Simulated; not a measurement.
# NaZnSb, relaxation

Launch command:

```bash
dft run input.yaml --threads 2 --pin off --max-ram 2560MiB --backend cpu --events-out ev --progress --plain --runs-dir out
```

Input:

```yaml
crystal:
  lattice:
    - [4.445084, 0.0, 0.0]
    - [0.0, 4.445084, 0.0]
    - [0.0, 0.0, 7.498576]
  atoms:
    - { symbol: Zn, position: [0.75, 0.25, 0.5] }
    - { symbol: Zn, position: [0.25, 0.75, 0.5] }
    - { symbol: Na, position: [0.25, 0.25, 0.153] }
    - { symbol: Na, position: [0.75, 0.75, 0.847] }
    - { symbol: Sb, position: [0.25, 0.25, 0.721] }
    - { symbol: Sb, position: [0.75, 0.75, 0.279] }
  symmetry: { tolerance: 0.0003 }
kpoints:
  mp_grid: { grid: [6, 6, 4], shift: [0, 0, 0] }
magnetization:
  spin_polarized: false
scf:
  occupations: { method: methfessel_paxton, width: 0.0122 }
  lower_state_search: "off"
hamiltonian:
  pseudopotentials: { kind: paw }
  xc: pbe
basis:
  ecutwfc: 420
  fft_grid_basis: typed
relax:
  max_steps: 80
  cell: { p_target: 0.0 }
output:
  forces: true
  stress: true
  eigenvalues: true
  bader: true
  populations: true
  elf: true
  write_potential: true
  volumetric_format: npy
  dos:
    e_range: [-12, 8]
    de: 0.05
    projected: { site_lists: { Na: [Na], Sb: [Sb], Zn: [Zn] } }
  write_density: true
checkpoint:
  read: saved_state
```

Origin of the cell: a database entry, scaled a little.

The saved state is a converged single point of the same cell.

Steps («new basis» is an SCF on plane waves selected anew at the same cell):

```tsv
step	ΔF (meV/atom)	max force component (eV/Å)	P (GPa)	volume (Å³)	SCF iterations	step was
1	0.0	0.125	0.62	148.16	7	accepted
2	-0.8	0.096	-0.18	150.25	6	accepted
3	-1.1	0.013	-0.08	150.51	5	accepted
4	-1.2	0.008	-0.03	150.21	5	accepted
5	-1.2	0.008	-0.04	150.21	7	new basis
```

Step 1, with forces in eV/Å:

```xyz
6
Lattice="4.445 0.000 0.000 0.000 4.445 0.000 0.000 0.000 7.499" Properties=species:S:1:pos:R:3:forces:R:3 pbc="T T T" step=1
Zn    3.334    1.111    3.749    0.000    0.000    0.000
Zn    1.111    3.334    3.749    0.000    0.000    0.000
Na    1.111    1.111    1.147    0.000    0.000    0.034
Na    3.334    3.334    6.351    0.000    0.000   -0.034
Sb    1.111    1.111    5.406    0.000    0.000    0.125
Sb    3.334    3.334    2.092    0.000    0.000   -0.125
```

Step 2, with forces in eV/Å:

```xyz
6
Lattice="4.474 0.000 0.000 0.000 4.474 0.000 0.000 0.000 7.507" Properties=species:S:1:pos:R:3:forces:R:3 pbc="T T T" step=2
Zn    3.355    1.118    3.754    0.000    0.000    0.000
Zn    1.118    3.355    3.754    0.000    0.000    0.000
Na    1.118    1.118    1.165    0.000    0.000    0.035
Na    3.355    3.355    6.342    0.000    0.000   -0.035
Sb    1.118    1.118    5.437    0.000    0.000   -0.096
Sb    3.355    3.355    2.071    0.000    0.000    0.096
```

Step 5, with forces in eV/Å:

```xyz
6
Lattice="4.480 0.000 0.000 0.000 4.480 0.000 0.000 0.000 7.486" Properties=species:S:1:pos:R:3:forces:R:3 pbc="T T T" step=5
Zn    3.360    1.120    3.743    0.000    0.000    0.000
Zn    1.120    3.360    3.743    0.000    0.000    0.000
Na    1.120    1.120    1.176    0.000    0.000    0.008
Na    3.360    3.360    6.310    0.000    0.000   -0.008
Sb    1.120    1.120    5.410    0.000    0.000    0.005
Sb    3.360    3.360    2.076    0.000    0.000   -0.005
```

```
Free energy lowered by                                                                 : 1.2 meV/atom
Volume change                                                                          : 1.38 %
Final pressure                                                                         : -0.04 GPa
Relaxation steps listed                                                                : 5
Formation energy (elements under the same functional, gases as molecules, uncorrected) : -0.309 eV/atom
```

Caveats: no spin-orbit coupling, though heavy elements are present; the relaxation held the start's symmetry, so the end may be a saddle point.

The run took 55 s of wall time on 2 CPU thread(s) of a shared host, from a saved density.
